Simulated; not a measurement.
# Response of C to small distortions

```xyz
4
Lattice="1.2300 0.7101 11.1500 -1.2300 0.7101 11.1500 0.0000 -1.4203 11.1500" Properties=species:S:1:pos:R:3 pbc="T T T"
C     0.0000    0.0000    1.6725
C     0.0000    0.0000   31.7775
C     0.0000    0.0000    9.4663
C     0.0000    0.0000   23.9837
```

Atom numbers follow the list: C1, C2, C3, C4.

The cell is COD entry 1000065, as deposited and not checked against the literature; nothing was relaxed.

Theory: DFT, PBE, PAW with the program's default frozen-core files, scalar-relativistic.

Settings: a Γ-centred 15×15×15 k mesh, Fermi–Dirac smearing of 0.08 eV, cutoff 420 eV, no spin polarisation.

The unchanged cell is at 1.59 GPa.

In a metal, stresses and small energies carry noise from the k mesh.

x, y and z are the Cartesian axes of the cell as listed; fractional coordinates follow a strain, and an engineering shear is twice the off-diagonal strain component.

**Question.** One change gave: energy change +1.3 meV/atom; stress change (xx, yy, zz, yz, xz, xy) 0.01, 0.03, 0.01, -0.02, -0.03, -2.74 GPa, compression positive; change of the force on C3 (0.118, 0.003, 0.001) eV/Å. Which change was it?
A. equal xy, yz and zx engineering shear strains of -2 %
B. equal xy, yz and zx engineering shear strains of -3 %
C. equal xy, yz and zx engineering shear strains of +2 %
D. equal xy, yz and zx engineering shear strains of +1 %
E. equal xy, yz and zx engineering shear strains of +3 %
F. equal xy, yz and zx engineering shear strains of -1 %

**Answer.** D. For equal xy, yz and zx engineering shear strains of -2 %: energy change +5.0 meV/atom; stress change (xx, yy, zz, yz, xz, xy) 0.11, 0.06, 0.02, -0.05, -0.02, 5.42 GPa, compression positive; change of the force on C3 (-0.233, -0.023, 0.002) eV/Å. For equal xy, yz and zx engineering shear strains of +3 %: energy change +11.6 meV/atom; stress change (xx, yy, zz, yz, xz, xy) 0.18, 0.24, 0.04, -0.15, -0.17, -8.25 GPa, compression positive; change of the force on C3 (0.357, -0.008, 0.004) eV/Å. For equal xy, yz and zx engineering shear strains of -3 %: energy change +11.2 meV/atom; stress change (xx, yy, zz, yz, xz, xy) 0.24, 0.14, 0.04, -0.12, -0.06, 8.12 GPa, compression positive; change of the force on C3 (-0.350, -0.044, 0.005) eV/Å. For equal xy, yz and zx engineering shear strains of -1 %: energy change +1.3 meV/atom; stress change (xx, yy, zz, yz, xz, xy) 0.04, 0.01, 0.01, -0.01, 0.00, 2.72 GPa, compression positive; change of the force on C3 (-0.117, -0.009, 0.001) eV/Å. For equal xy, yz and zx engineering shear strains of +2 %: energy change +5.1 meV/atom; stress change (xx, yy, zz, yz, xz, xy) 0.07, 0.11, 0.02, -0.07, -0.09, -5.49 GPa, compression positive; change of the force on C3 (0.237, 0.001, 0.002) eV/Å.

Timing: 7 timed runs behind this (inputs of 4 atoms) took 34 to 63 s of wall time each (median 40 s), on one thread of Intel Xeon 6975P-C (Granite Rapids) or Intel Xeon Platinum 8488C (Sapphire Rapids). Launch command: `dft run input.yaml --threads 1 --pin off --max-ram 4096MiB --backend cpu --events-out ev --progress --plain --runs-dir out`. The hosts were shared, so the times are rough. The program was a development build.
